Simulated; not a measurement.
Input and command of a calculation (plane waves; scalar-relativistic PAW potentials unless the input names others):

```yaml
crystal:
  lattice:
    - [1.9334887189, 1.1163002323, 6.3803246806]
    - [-1.9334887189, 1.1163002323, 6.3803246806]
    - [0.0, -2.2326004646, 6.3803246806]
  atoms:
    - { symbol: In, position: [0.5017062181, 0.5017062181, 0.5017062181] }
    - { symbol: Ga, position: [-0.0005568261, -0.0005568261, -0.0005568261] }
    - { symbol: P, position: [0.1185644944, 0.1185644944, 0.1185644944] }
    - { symbol: P, position: [0.6302851137, 0.6302851137, 0.6302851137] }
basis:
  ecutwfc: 420
kpoints:
  mp_grid: { grid: [12, 12, 12] }
hamiltonian:
  xc: pbe
scf:
  occupations: { method: fixed }
  max_iter: 50
output:
  forces: true
  eigenvalues: true
  stress: true
```

```bash
dft run input.yaml --threads 1 --pin off --max-ram 2560MiB --backend cpu --events-out ev --progress --plain --runs-dir out
```

Abridged log:
```
Basis set: ecut = 420 eV, 1653 PW (Γ), FFT grids on a1−a3, a2−a3, a3, exchange–correlation on 54×54×96 points (8 copies of the dense FFT grid, shifted against one another)
Bands: 22, of which v1, the nominal top of the filled ones, is band 18 counted from 1 (17 counted from 0)
Symmetry: 6 space group operations
k-points: 189 of 1728 (time reversal used)
SCF iter   1: F=—  HF=-10893.032667 eV  |F-HF|=—  |Δ(HF+E_count)|=         —  Δρ=1.64e-3  dr2=5.01e-3  ethr=1.77e-3  ⟨swp⟩=5.2  Hψ=18623  notcnv=0  defer=334
SCF iter   2: F=—  HF=-10893.027289 eV  |F-HF|=—  |Δ(HF+E_count)|=   5.38e-3  Δρ=1.02e-3  dr2=1.03e-3  ethr=1.39e-5  ⟨swp⟩=3.0  Hψ=10292  notcnv=0  defer=378
SCF iter   3: F=—  HF=-10893.027096 eV  |F-HF|=—  |Δ(HF+E_count)|=   1.93e-4  Δρ=3.91e-4  dr2=2.12e-4  ethr=2.86e-6  ⟨swp⟩=2.0  Hψ=7966  notcnv=0  defer=376
SCF iter   4: F=—  HF=-10893.027095 eV  |F-HF|=—  |Δ(HF+E_count)|=   1.31e-6  Δρ=1.59e-4  dr2=3.14e-5  ethr=5.88e-7  ⟨swp⟩=2.0  Hψ=7676  notcnv=0  defer=363
SCF iter   5: F=—  HF=-10893.027111 eV  |F-HF|=—  |Δ(HF+E_count)|=   1.65e-5  Δρ=6.25e-5  dr2=5.16e-6  ethr=8.73e-8  ⟨swp⟩=2.3  Hψ=6105  notcnv=0  defer=360
SCF iter   6: F=—  HF=-10893.027117 eV  |F-HF|=—  |Δ(HF+E_count)|=   5.49e-6  Δρ=2.23e-5  dr2=5.57e-7  ethr=1.43e-8  ⟨swp⟩=3.0  Hψ=8378  notcnv=0  defer=360
SCF iter   7: F=-10893.027118 eV  HF=-10893.027117 eV  |F-HF|=1.30e-8  |Δ(HF+E_count)|=   7.21e-7  Δρ=5.12e-6  dr2=3.33e-8  ethr=2.78e-10  ⟨swp⟩=10.5  Hψ=26679  notcnv=0
SCF 1 converged in 7 iterations: F = -10893.027118 eV  dr2 = 3.33e-8
SCF converged after 7 iterations
Free energy (F): -10893.027118 eV
Harris-Foulkes:  -10893.027117 eV  (|F-HF|=1.30e-8)
Internal energy: -10893.027118 eV  (E = F + TS)
E sigma→0 (E₀):  -10893.027118 eV
Fermi energy:    8.484938 eV
--- Forces (eV/Å), atoms counted from 1 ---
  atom   1  In     0.00000000     0.00000000    -0.00246917
  atom   2  Ga     0.00000000     0.00000000    -0.00250098
  atom   3  P      0.00000000     0.00000000     0.00256706
  atom   4  P      0.00000000     0.00000000     0.00237536
--- Stress (GPa, compression-positive) ---
       12.010327       0.000000       0.000000
        0.000000      12.010327       0.000000
        0.000000       0.000000      12.020377
  P = ⅓ Tr σ = 12.0137 GPa (120.137 kbar)
```

One setting here is unusual or wrong in general: fixed occupations typed without regard to the gap (scf.occupations: {"method": "gaussian", "width": 0.02} → {"method": "fixed"}). For this cell it did little harm to the result: the run converged in 7 SCF iterations with an energy at zero smearing within 0.01 meV/atom of the reference's, pressure 12.01 GPa, largest force 0.003 eV/Å, gap on the mesh 1.15 eV. A reference run on usual settings, whose relaxation ended at this geometry, converged, and the end of its own relaxation has pressure 12.01 GPa, largest force 0.003 eV/Å, gap on the mesh 1.15 eV (its cell was held, or driven to that pressure on purpose).

It took 10 s on 1 thread of AMD EPYC 9R45 96-Core Processor (Zen 5), with other jobs on the host, peak memory 0.6 GiB.